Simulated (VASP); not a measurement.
# C3N4 (P6_3/m) in VASP: single point with PBE

Aim: the single point of C3N4 with PBE.

All numbers are computed with VASP 6.6.1; they aren't measurements. Logs are shortened: lines on timing, memory, paths and dates and some standing lists are left out, and cuts for length are marked.

## 1. The cell of the first run

It takes space group P6_3/m (No. 176, hexagonal). The conventional cell has a = 6.448 Å, b = 6.448 Å, c = 2.422 Å, α = 90.00°, β = 90.00°, γ = 120.00°. C (site symmetry m) is surrounded by 4 N at 1.46 to 1.47 Å. Around N (site symmetry m) lie 3 C at 1.46 Å. Around N (site symmetry -6) lie 3 C at 1.47 Å.

The cell comes from a database or a generator and needn't be the stable form of this composition.

## 2. Single point, PBE (the relaxed cell repeated 2 times, on the trajectory's mesh)

Input file INCAR:

```
ALGO = Fast ; EDIFF = 1E-7
ENCUT = 520 ; GGA = PE
ISIF = 2 ; ISMEAR = 0
ISYM = 0 ; LASPH = T
LCHARG = T ; LELF = T
LREAL = Auto ; LVHAR = T
LWAVE = F ; NBANDS = 84
NELM = 100 ; PREC = Accurate
SIGMA = 0.02
```

Input file KPOINTS:

```
Automatic mesh
0
Gamma
  2 3 3
  0.5 0 0
```

Input file POSCAR:

```
C3N4
1.0
    0.0000000000      0.0000000000     -4.8440027808
    3.2238075766     -5.5837985164      0.0000000000
   -6.4476151531      0.0000000000      0.0000000000
C N
12 16
Direct
    0.1250000000      0.4051010004      0.2266663675
    0.6250000000      0.4051010004      0.2266663675
    0.1250000000      0.8215653672      0.5948989996
    0.6250000000      0.8215653672      0.5948989996
    0.1250000000      0.7733336325      0.1784346328
    0.6250000000      0.7733336325      0.1784346328
    0.3750000000      0.5948989996      0.7733336325
    0.8750000000      0.5948989996      0.7733336325
    0.3750000000      0.1784346328      0.4051010004
    0.8750000000      0.1784346328      0.4051010004
    0.3750000000      0.2266663675      0.8215653672
    0.8750000000      0.2266663675      0.8215653672
    0.1250000000      0.2965125032      0.9665919681
    0.6250000000      0.2965125032      0.9665919681
    0.1250000000      0.6700794649      0.7034874968
    0.6250000000      0.6700794649      0.7034874968
    0.1250000000      0.0334080319      0.3299205351
    0.6250000000      0.0334080319      0.3299205351
    0.3750000000      0.7034874968      0.0334080319
    0.8750000000      0.7034874968      0.0334080319
    0.3750000000      0.3299205351      0.2965125032
    0.8750000000      0.3299205351      0.2965125032
    0.3750000000      0.9665919681      0.6700794649
    0.8750000000      0.9665919681      0.6700794649
    0.1250000000      0.6666666667      0.3333333333
    0.6250000000      0.6666666667      0.3333333333
    0.3750000000      0.3333333333      0.6666666667
    0.8750000000      0.3333333333      0.6666666667
```

Potentials or basis: VASP PAW PBE potentials, release 64 (C, N).

Launch:

```bash
cat potpaw_PBE.64/C/POTCAR potpaw_PBE.64/N/POTCAR > POTCAR
mpirun -np 1 vasp_std > vasp.out
```

OUTCAR:

```text
EDIFF = 1E-7
   ENCUT = 520
   GGA = PE
   ISIF = 2
   ISMEAR = 0
   ISYM = 0
   LASPH = T
   LREAL = Auto
   NELM = 100
   PREC = Accurate

 ion  position               nearest neighbor table
   1  0.125  0.405  0.227-  21 1.46  22 1.46  13 1.46  25 1.47
   2  0.625  0.405  0.227-  21 1.46  22 1.46  14 1.46  26 1.47
   3  0.125  0.822  0.595-  23 1.46  24 1.46  15 1.46  25 1.47
   4  0.625  0.822  0.595-  23 1.46  24 1.46  16 1.46  26 1.47
   5  0.125  0.773  0.178-  19 1.46  20 1.46  17 1.46  25 1.47
   6  0.625  0.773  0.178-  19 1.46  20 1.46  18 1.46  26 1.47
   7  0.375  0.595  0.773-  15 1.46  16 1.46  19 1.46  27 1.47
   8  0.875  0.595  0.773-  15 1.46  16 1.46  20 1.46  28 1.47
   9  0.375  0.178  0.405-  17 1.46  18 1.46  21 1.46  27 1.47
  10  0.875  0.178  0.405-  17 1.46  18 1.46  22 1.46  28 1.47
  11  0.375  0.227  0.822-  13 1.46  14 1.46  23 1.46  27 1.47
  12  0.875  0.227  0.822-  13 1.46  14 1.46  24 1.46  28 1.47
  13  0.125  0.297  0.967-  11 1.46  12 1.46   1 1.46
  14  0.625  0.297  0.967-  11 1.46  12 1.46   2 1.46
  15  0.125  0.670  0.703-   7 1.46   8 1.46   3 1.46
  16  0.625  0.670  0.703-   7 1.46   8 1.46   4 1.46
  17  0.125  0.033  0.330-   9 1.46  10 1.46   5 1.46
  18  0.625  0.033  0.330-   9 1.46  10 1.46   6 1.46
[... 8 lines left out ...]
  27  0.375  0.333  0.667-   9 1.47   7 1.47  11 1.47
  28  0.875  0.333  0.667-  10 1.47   8 1.47  12 1.47

IMPORTANT INFORMATION: All symmetrisations will be switched off!
NOSYMM: (Re-)initialisation of all symmetry stuff for point group C_1.

----------------------------------------------------------------------------------------

                                     Primitive cell

  volume of cell :     174.3947

  direct lattice vectors                    reciprocal lattice vectors
     0.000000000  0.000000000 -4.844002781     0.000000000  0.000000000 -0.206440839
     3.223807577 -5.583798516  0.000000000     0.000000000 -0.179089557  0.000000000
    -6.447615153  0.000000000  0.000000000    -0.155096105 -0.089544778  0.000000000

  length of vectors
     4.844002781  6.447615153  6.447615153     0.206440839  0.179089557  0.179089557

  position of ions in fractional coordinates (direct lattice)
     0.125000000  0.405101000  0.226666368
     0.625000000  0.405101000  0.226666368
     0.125000000  0.821565367  0.594899000
     0.625000000  0.821565367  0.594899000
     0.125000000  0.773333632  0.178434633
     0.625000000  0.773333632  0.178434633
[... 20 lines left out ...]
     0.375000000  0.333333333  0.666666667
     0.875000000  0.333333333  0.666666667

  ion indices of the primitive-cell ions
   primitive index   ion index
                 1           1
                 2           2
                 3           3
                 4           4
                 5           5
                 6           6
[... 20 lines left out ...]
                27          27
                28          28

----------------------------------------------------------------------------------------

 KPOINTS: Automatic mesh

Automatic generation of k-mesh.
 Grid dimensions read from file:
 generate k-points for:    2    3    3

 Generating k-lattice:

  Cartesian coordinates                     Fractional coordinates (reciprocal lattice)
     0.000000000  0.000000000 -0.103220420     0.500000000  0.000000000  0.000000000
     0.000000000 -0.059696519  0.000000000     0.000000000  0.333333333  0.000000000
    -0.051698702 -0.029848259  0.000000000     0.000000000  0.000000000  0.333333333

  Length of vectors
     0.103220420  0.059696519  0.059696519

  Shift w.r.t. Gamma in fractional coordinates (k-lattice)
     0.500000000  0.000000000  0.000000000

 Subroutine IBZKPT returns following result:
 ===========================================

 Found      9 irreducible k-points:

 Following reciprocal coordinates:
            Coordinates               Weight
  0.250000  0.000000  0.000000      2.000000
  0.250000  0.333333  0.000000      2.000000
  0.250000  0.000000  0.333333      2.000000
  0.250000 -0.333333  0.333333      2.000000
  0.250000 -0.333333  0.000000      2.000000
  0.250000 -0.000000 -0.333333      2.000000
  0.250000  0.333333 -0.333333      2.000000
  0.250000  0.333333  0.333333      2.000000
  0.250000 -0.333333 -0.333333      2.000000
   k-points           NKPTS =      9   k-points in BZ     NKDIM =      9   number of bands    NBANDS=     84
   number of dos      NEDOS =    301   number of ions     NIONS =     28
   total plane-waves  NPLWV =  82944
   dimension x,y,z NGX =    36 NGY =   48 NGZ =   48
   dimension x,y,z NGXF=    72 NGYF=   96 NGZF=   96
   ions per type =              12  16
   NGX,Y,Z   is equivalent  to a cutoff of  12.36, 12.38, 12.38 a.u.
   NGXF,Y,Z  is equivalent  to a cutoff of  24.71, 24.75, 24.75 a.u.
 SYSTEM =  unknown system
   PREC   = accura    normal or accurate (medium, high low for compatibility)
   ISTART =      0    job   : 0-new  1-cont  2-samecut
   ICHARG =      2    charge: 1-file 2-atom 10-const
   ISPIN  =      1    spin polarized calculation?
   LNONCOLLINEAR =      F non collinear calculations
   LSORBIT =      F    spin-orbit coupling
   LASPH  =      T    aspherical Exc in radial PAW
   ENCUT  =  520.0 eV  38.22 Ry    6.18 a.u.   9.01 11.99 11.99*2*pi/ulx,y,z
   NELM   =    100;   NELMIN=  2; NELMDL= -5     # of ELM steps
   EDIFF  = 0.1E-06   stopping-criterion for ELM
   LREAL  =      T    real-space projection
   EDIFFG = 0.1E-05   stopping-criterion for IOM
   NSW    =      0    number of steps for IOM
   IBRION =     -1    ionic relax: 0-MD 1-quasi-New 2-CG
   NFREE  =      0    steps in history (QN), initial steepest desc. (CG)
   ISIF   =      2    stress and relaxation
   ISYM   =      0    0-nonsym 1-usesym 2-fastsym
   POTIM  = 0.5000    time-step for ionic-motion
   TEBEG  =    0.0;   TEEND  =   0.0 temperature during run
   PSTRESS=    0.0 pullay stress
   NELECT =     128.0000    total number of electrons
   NUPDOWN=      -1.0000    fix difference up-down
   EMIN   =  10.00;   EMAX   =-10.00  energy-range for DOS
   EFERMI =   0.00;   METHOD = LEGACY
   ISMEAR =     0;   SIGMA  =   0.02  broadening in eV -4-tet -1-fermi 0-gaus
   EFERMI_NEDOS =   21; number of points for ismear=-14 and -15
   IALGO  =     68    algorithm
   IMIX   =      4    mixing-type and parameters
     AMIX     =   0.40;   BMIX     =  1.00
     AMIX_MAG =   1.60;   BMIX_MAG =  1.00
  volume/ion in A,a.u.               =       6.23        42.03
  Fermi-wavevector in a.u.,A,eV,Ry     =   1.476728  2.790611 29.670559  2.180725
  Thomas-Fermi vector in A             =   2.591219
   LORBIT       =      0    0 simple, 1 ext, 2 COOP (PROOUT), +10 PAW based schemes
   GGA     = PE    functional components
   LHFCALC =     F    Hartree Fock is set to
   AEXX    =    0.0000 exact exchange contribution
   IVDW    =     0    specifies the selected vdW correction
   LEPSILON=     F    determine dielectric tensor
   LRPA    =     F    only Hartree local field effects (RPA)
 non-spin polarized calculation
 RMM-DIIS sequential band-by-band and
 Gauss-broadening in eV      SIGMA  =   0.02
  energy-cutoff  :      520.00
  volume of cell :      174.39
 maximum number of plane-waves:      4704
 NGX is ok and might be reduce to    36
   NGX = 19   NGY = 23   NGZ = 23

 number of electron     127.9999984 magnetization

 Free energy of the ion-electron system (eV)
  ---------------------------------------------------
  ext. energy  EPLUGINS =         0.00000000
  ---------------------------------------------------
  free energy    TOTEN  =      -229.21833653 eV

  energy without entropy =     -229.21833653  energy(sigma->0) =     -229.21833653

 E-fermi :   9.1964     XC(G=0): -12.5939

 val. band max:        9.0249193929   @ k =   0.2500   0.0000   0.0000
 cond. band min:      12.8540013352   @ k =   0.2500  -0.3333  -0.3333
 fundamental gap:      3.8290819424
 Fermi energy:         9.1963836848

 k-point     1 :       0.2500    0.0000    0.0000
  band No.  band energies     occupation
      1     -15.4622      2.00000
      2     -13.2547      2.00000
      3     -13.2368      2.00000
      4     -13.2368      2.00000
      5     -12.2659      2.00000
      6     -11.9912      2.00000
[... 68 lines left out ...]
     75      15.1942      0.00000
     76      15.2956      0.00000

 k-point     2 :       0.2500    0.3333    0.0000
  band No.  band energies     occupation
      1     -15.1169      2.00000
      2     -14.0946      2.00000
      3     -13.4658      2.00000
      4     -12.9394      2.00000
      5     -12.8288      2.00000
      6     -11.9770      2.00000
[... 68 lines left out ...]
     75      14.8104      0.00000
     76      15.0857      0.00000

 k-point     3 :       0.2500    0.0000    0.3333
  band No.  band energies     occupation
      1     -15.1169      2.00000
      2     -14.0946      2.00000
      3     -13.4658      2.00000
      4     -12.9394      2.00000
      5     -12.8288      2.00000
      6     -11.9770      2.00000
[... 463 lines left out ...]
     75      14.8029      0.00000
     76      14.9349      0.00000

 k-point     9 :       0.2500   -0.3333   -0.3333
  band No.  band energies     occupation
      1     -14.5154      2.00000
      2     -14.5154      2.00000
      3     -14.2390      2.00000
      4     -12.4133      2.00000
      5     -12.4133      2.00000
      6     -12.0013      2.00000
[... 68 lines left out ...]
     75      14.8029      0.00000
     76      14.9349      0.00000
 [bands above 76 left out]

------------------------ aborting loop because EDIFF is reached ----------------------------------------

  FORCE on cell =-STRESS in cart. coord.  units (eV):
  Direction    XX          YY          ZZ          XY          YZ          ZX
  --------------------------------------------------------------------------------------
  -------------------------------------------------------------------------------------
  Total        1.0021001      1.0020828     -0.4640575      0.0000001      0.0000050     -0.0000030
  in kB        9.2063707      9.2062118     -4.2633318      0.0000005      0.0000462     -0.0000278
  external PRESSURE =       4.7164169 kB  Pullay stress =       0.0000000 kB

 VOLUME and BASIS-vectors are now :
 -----------------------------------------------------------------------------
  energy-cutoff  :      520.00
  volume of cell :      174.39
      direct lattice vectors                 reciprocal lattice vectors
     0.000000000  0.000000000 -4.844002781     0.000000000  0.000000000 -0.206440839
     3.223807577 -5.583798516  0.000000000     0.000000000 -0.179089557  0.000000000
    -6.447615153  0.000000000  0.000000000    -0.155096105 -0.089544778  0.000000000

 POSITION                                       TOTAL-FORCE (eV/Angst)
 -----------------------------------------------------------------------------------
     -0.15549     -2.26200     -0.60550         0.026631     -0.021388     -0.000000
     -0.15549     -2.26200     -3.02750         0.026631     -0.021387      0.000001
     -1.18711     -4.58746     -0.60550         0.005209      0.033758      0.000002
     -1.18711     -4.58746     -3.02750         0.005207      0.033757     -0.000000
      1.34260     -4.31814     -0.60550        -0.031836     -0.012365     -0.000002
      1.34260     -4.31814     -3.02750        -0.031837     -0.012365     -0.000001
[... 20 lines left out ...]
     -3.22381     -1.86127     -1.81650        -0.000000      0.000001     -0.000000
     -3.22381     -1.86127     -4.23850        -0.000004      0.000001      0.000000
 -----------------------------------------------------------------------------------
    total drift:                                0.000002      0.000003     -0.000003

  FREE ENERGIE OF THE ION-ELECTRON SYSTEM (eV)
  ---------------------------------------------------
  free  energy   TOTEN  =      -229.2183365259 eV

  energy  without entropy=     -229.2183365259  energy(sigma->0) =     -229.21833653
```

It took 4.2 min on 1 thread of Intel Xeon Platinum 8259CL at 2.50GHz (Skylake/Cascade Lake), shared host; peak memory 0.3 GiB.

What came out:

| Property | Result |
| --- | --- |
| Free energy | -229.2183 eV |
| Pressure | 0.5 GPa |
| Largest force | 0.043 eV/Å |
| Band gap on the k mesh | 3.83 eV |

Forces on the atoms (eV/Å):
```
C    0.027 -0.021  0.000
C    0.027 -0.021  0.000
C    0.005  0.034  0.000
C    0.005  0.034  0.000
C   -0.032 -0.012  0.000
C   -0.032 -0.012  0.000
C   -0.027  0.021  0.000
C   -0.027  0.021  0.000
C   -0.005 -0.034  0.000
C   -0.005 -0.034  0.000
C    0.032  0.012  0.000
C    0.032  0.012  0.000
N   -0.033 -0.026  0.000
N   -0.033 -0.026  0.000
N    0.040 -0.016  0.000
N    0.040 -0.016  0.000
N   -0.006  0.042  0.000
N   -0.006  0.042  0.000
N    0.033  0.026  0.000
N    0.033  0.026  0.000
N   -0.040  0.016  0.000
N   -0.040  0.016  0.000
N    0.006 -0.042  0.000
N    0.006 -0.042  0.000
N    0.000  0.000  0.000
N    0.000  0.000  0.000
N    0.000  0.000  0.000
N    0.000  0.000  0.000
```

Levels at points of the mesh, in eV from the valence-band top:
| k point | band 62 | band 63 | band 64 | band 65 | band 66 | band 67 |
| --- | --- | --- | --- | --- | --- | --- |
| (0.25, 0.00, 0.00) | -0.95 | -0.88 | 0.00 | 4.01 | 4.01 | 4.46 |

Caveat: the k mesh is coarse (spacing up to 0.65 Å⁻¹), so the values aren't converged.
